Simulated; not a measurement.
# What is wrong with this input? (InGaAs₂)

The input below was meant for crystalline InGaAs₂, with PBE, plane waves and PAW.

```yaml
crystal:
  lattice:
    - [2.1144150349, 1.2207580896, 6.9005105933]
    - [-2.1144150349, 1.2207580896, 6.9005105933]
    - [0.0, -2.4415161791, 6.9005105933]
  atoms:
    - { symbol: In, position: [0.624858, 0.624858, 0.624858] }
    - { symbol: Ga, position: [0.124789, 0.124789, 0.124789] }
    - { symbol: As, position: [0.00475, 0.00475, 0.00475] }
    - { symbol: As, position: [0.495604, 0.495604, 0.495604] }
basis:
  ecutwfc: 420
kpoints:
  mp_grid: { grid: [12, 12, 12] }
hamiltonian:
  xc: pbe
scf:
  occupations: { method: gaussian, width: 0.1 }
  max_iter: 2
output:
  forces: true
  stress: true
  eigenvalues: true
```

Command:

```bash
dft run input.yaml --threads 1 --pin off --max-ram 2560MiB --backend cpu --events-out ev --progress --plain --runs-dir out
```

From the log (HF is the Harris–Foulkes energy, dr2 the density residual in eV):

```text
basis.fft_grid_basis auto: the FFT boxes are laid along the combinations [[1, 0, -1], [0, 1, -1], [0, 0, 1]] of the cell's own vectors, 4.229, 4.229 and 7.320 Å long. The dense box has 30×30×50 points. Along the cell's own vectors, as sized, it would have 50×50×50, 2.78 times as many. Of the 6 symmetry operations that the crystal satisfies within crystal.symmetry.tolerance (time reversal apart …
Pseudopotential: In, paw, valence charge 13, recommended cutoff 420 eV (normal)
Pseudopotential: Ga, paw, valence charge 13, recommended cutoff 420 eV (normal)
Pseudopotential: As, paw, valence charge 15, recommended cutoff 420 eV (normal)
Crystal: 4 atoms, lattice volume = 106.869 Å³
Basis set: ecut = 420 eV, 2093 PW (Γ), FFT grids on a1−a3, a2−a3, a3, exchange–correlation on 60×60×100 points (8 copies of the dense FFT grid, shifted against one another)
Bands: 34, of which v1, the nominal top of the filled ones, is band 28 counted from 1 (27 counted from 0)
Symmetry: 6 space group operations
Space group: R3m (ITA 160), of the structure as read, at distance tolerance 4.7e-5 Å
k-points: 189 of 1728 (time reversal used)
Initial density: superposition of atomic densities, corrected by the library's trained network
SCF iter   1: HF=-19094.217847 eV  Δρ=2.19e-3  dr2=1.43e-2
SCF iter   2: HF=-19094.214487 eV  Δρ=9.66e-4  dr2=2.56e-3
Error: did not converge after 2 iterations: dr2 = 2.56e-3 (threshold 1.00e-7), under the density mixer `msr1`, which `scf.mixing.algorithm: auto` chose by the deck's other keys (type `scf.mixing.algorithm: msr1` to keep it); raise `scf.max_iter`, which need not help a stalled SCF …
```

Task: What is wrong, and how is it cured?

Result: The fault is too few SCF iterations allowed. The limit came before the density residual met its threshold. The cure is a higher or no limit.

Mended input, as a difference:

```diff
 scf:
-  max_iter: 2
```

Result of the mended run: no gap, a largest force of 0.058 eV/Å.

Time of the mended run: 82 s on 1 thread of Arm Neoverse V1, on a shared host, peak memory 0.69 GiB.